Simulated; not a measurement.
Runs of the program on GaP. Symmetry: P6_3mc, No. 186, hexagonal system. Conventional cell: a = 3.842 Å, b = 3.842 Å, c = 6.333 Å, α = 90.00°, β = 90.00°, γ = 120.00°. Ga (site symmetry 3m) has 4 P at 2.36 to 2.37 Å as nearest neighbours. Around P (site symmetry 3m) lie 4 Ga at 2.36 to 2.37 Å. Measurements of this composition are mostly on another form, of space group No. 216.

| task | level | spin | k mesh | cutoff (eV) | smearing | points for each segment of the path | gap on the mesh (eV) | pressure (GPa) |
| --- | --- | --- | --- | --- | --- | --- | --- | --- |
| Born charges and dielectric tensor | PBEsol | off | 8 × 8 × 4 | 420 | fixed | - | 1.27 | - |
| single point | PBE | off | 8 × 8 × 4 | 420 | gaussian 0.015 eV | - | 1.37 | 2.5 |
| single point | PBE | off | 8 × 8 × 4 | 420 | gaussian 0.013 eV | - | 1.37 | 2.5 |
| single point | PBE | off | 8 × 8 × 4 | 420 | gaussian 0.014 eV | - | 1.37 | 2.5 |
| band structure | r2SCAN | SOC, no magnetisation | 6 × 6 × 3 | 500 | fermi-dirac 0.05 eV | 14 | (a) | 0.1 |

Alike in all rows: potentials or basis built-in PAW; cell as given.

**Question.** Estimate the missing entries.

**Answer.** (a) 1.71.

Caveats: the PAW data sets come from PBE, with cores solved anew for the run's functional, which leaves a small shift of forces and pressure (some runs).

A k mesh can miss the band edges, and rows without SOC leave out spin-orbit coupling on Ga.

Cost: 5 timed runs behind this (inputs of 4 atoms) took 3.4 s to 2.4 min of wall time each (median 5 s), on 2 threads of Intel Xeon at 2.7 GHz. Of these: PBE single point (3 runs), 3.4 to 5 s each; r2SCAN band structure with spin-orbit coupling, 95 s. The times give a sense of scale, and aren't a controlled comparison. The hosts were shared with other jobs. The program was a development build.
